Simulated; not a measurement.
# Point defect: C on an As site in GaAs

All numbers below come from an electronic-structure code, DFT LDA, scalar-relativistic, plane waves, PAW. (420 eV cutoff, 3×3×3 k-mesh, Gaussian smearing of 0.02 eV, collinear spin in charge 0 alone)

Host crystal, relaxed:

```xyz
2
Lattice="0.0000 2.8017 2.8017 2.8017 0.0000 2.8017 2.8017 2.8017 0.0000" Properties=species:S:1:pos:R:3 pbc="T T T"
Ga    0.0000    0.0000    0.0000
As    4.2025    4.2025    4.2025
```

Supercell of 16 atoms, rows in host cell vectors: 0 -2 2; 0 0 2; -2 0 2. Atoms relax at the host's cell from a start displaced at random by 0.06 Å near the defect, so other minima may exist. The cell is small, so energies carry finite-size errors of tenths of an eV. The host's Kohn–Sham gap is 0.49 eV.

Starting moments were lost in some runs.

Defect: C on an As site, charge 0.

Command:

```bash
dft run input.yaml --threads 4 --pin off --max-ram 8192MiB --backend cpu --events-out ev --progress --plain --runs-dir out
```

The input:

```yaml
crystal:
  lattice:
    - [0.0, 5.6033815718, -5.6033815718]
    - [5.6033815718, 5.6033815718, 0.0]
    - [5.6033815718, 0.0, -5.6033815718]
  atoms:
    - { symbol: Ga, position: [0.5, 0.0, 0.5] }
    - { symbol: Ga, position: [0.5, 0.5, 0.5] }
    - { symbol: Ga, position: [-0.008303714, 0.0052404959, 0.5134923501], spin: 0.2 }
    - { symbol: Ga, position: [0.0, 0.5, 0.5] }
    - { symbol: Ga, position: [0.5035073293, -0.0129970239, 0.0015867392], spin: 0.2 }
    - { symbol: Ga, position: [0.5, 0.5, 0.0] }
    - { symbol: Ga, position: [0.0158725508, -0.0159612611, -0.0124499958], spin: 0.2 }
    - { symbol: Ga, position: [0.0023074351, 0.5010698398, -0.0068159703], spin: 0.2 }
    - { symbol: C, position: [0.1313018645, 0.1247072802, 0.1326777137], spin: 0.2 }
    - { symbol: As, position: [0.125, 0.625, 0.125] }
    - { symbol: As, position: [0.625, 0.125, 0.125] }
    - { symbol: As, position: [0.625, 0.625, 0.125] }
    - { symbol: As, position: [0.125, 0.125, 0.625] }
    - { symbol: As, position: [0.125, 0.625, 0.625] }
    - { symbol: As, position: [0.625, 0.125, 0.625] }
    - { symbol: As, position: [0.625, 0.625, 0.625] }
  host:
    lattice:
      - [0.0, 2.8016907859, 2.8016907859]
      - [2.8016907859, 0.0, 2.8016907859]
      - [2.8016907859, 2.8016907859, 0.0]
    atoms:
      - { symbol: Ga, position: [0.0, 0.0, 0.0] }
      - { symbol: As, position: [0.75, 0.75, 0.75] }
basis:
  ecutwfc: 420
  xc_grid: 2
kpoints:
  mp_grid: { grid: [3, 3, 3], shift: [0.0, 0.0, 0.0] }
hamiltonian:
  xc: lda
scf:
  occupations: { method: gaussian, width: 0.02 }
output:
  forces: true
  stress: false
  eigenvalues: true
  populations: true
  charged_corrections:
    defect_position: [0.125, 0.125, 0.125]
    epsilon: [[15.8256, 0.0, 0.0], [0.0, 15.8256, 0.0], [0.0, 0.0, 15.8256]]
  write_density: true
  write_potential: true
  elf: true
  volumetric_format: npy
magnetization:
  spin_polarized: true
relax:
  adjacent_minimum: "off"
  f_tol: 0.025
  max_steps: 45
```

From the output:

```
Warning: RAYON_NUM_THREADS=4 ignored (pool sized by the plan → 4); use --threads N
Crystal: 16 atoms, lattice volume = 351.869 Å³
Basis set: ecut = 420 eV, 6855 PW (Γ), exchange–correlation on 108×108×108 points (8 copies of the dense FFT grid, shifted against one another)
Bands: 129, of which v1, the nominal top of the filled ones, is band 107 counted from 1 (106 counted from 0)
Symmetry: 1 space group operations
Space group: P1 (ITA 1), of the structure as read, at distance tolerance 7.1e-5 Å
k-points: 14 of 27 (time reversal used)
relax step   1: F+E_penalty+E_count = -63313.79270359 eV  Δ(F+E_penalty+E_count) = +0.000e0 eV  max|allowed force component| = 2.349e0 eV/Å  Δτ_max = 0.0000 Å
relax step   2: F+E_penalty+E_count = -63315.36813338 eV  Δ(F+E_penalty+E_count) = -1.575e0 eV  max|allowed force component| = 1.419e0 eV/Å  Δτ_max = 0.1921 Å
relax step   3: F+E_penalty+E_count = -63316.23726611 eV  Δ(F+E_penalty+E_count) = -8.691e-1 eV  max|allowed force component| = 5.428e-1 eV/Å  Δτ_max = 0.1950 Å
relax step   4: F+E_penalty+E_count = -63316.28670687 eV  Δ(F+E_penalty+E_count) = -4.944e-2 eV  max|allowed force component| = 7.935e-2 eV/Å  Δτ_max = 0.0853 Å
relax step   5: F+E_penalty+E_count = -63316.28674941 eV  Δ(F+E_penalty+E_count) = -4.254e-5 eV  max|allowed force component| = 6.135e-2 eV/Å  Δτ_max = 0.0181 Å
relax step   6: F+E_penalty+E_count = -63316.28791198 eV  Δ(F+E_penalty+E_count) = -1.163e-3 eV  max|allowed force component| = 5.710e-3 eV/Å  Δτ_max = 0.0081 Å
relax step   7: F+E_penalty+E_count = -63316.28793002 eV  Δ(F+E_penalty+E_count) = -1.804e-5 eV  max|allowed force component| = 5.040e-3 eV/Å  Δτ_max = 0.0007 Å
relax step   8: F+E_penalty+E_count = -63316.28795439 eV  Δ(F+E_penalty+E_count) = -2.437e-5 eV  max|allowed force component| = 3.596e-3 eV/Å  Δτ_max = 0.0015 Å
relax step   9: F+E_penalty+E_count = -63316.28796337 eV  Δ(F+E_penalty+E_count) = -8.974e-6 eV  max|allowed force component| = 2.574e-3 eV/Å  Δτ_max = 0.0010 Å
SCF converged after 5 iterations
Free energy (F): -63316.287963 eV
E sigma→0 (E₀):  -63316.286672 eV
Fermi energy:    7.365677 eV
```

The relaxation gained 2.50 eV in 9 steps. It took 12 min on 4 threads of Intel(R) Xeon(R) Processor @ 2.70GHz (shared host), peak memory 1.8 GiB.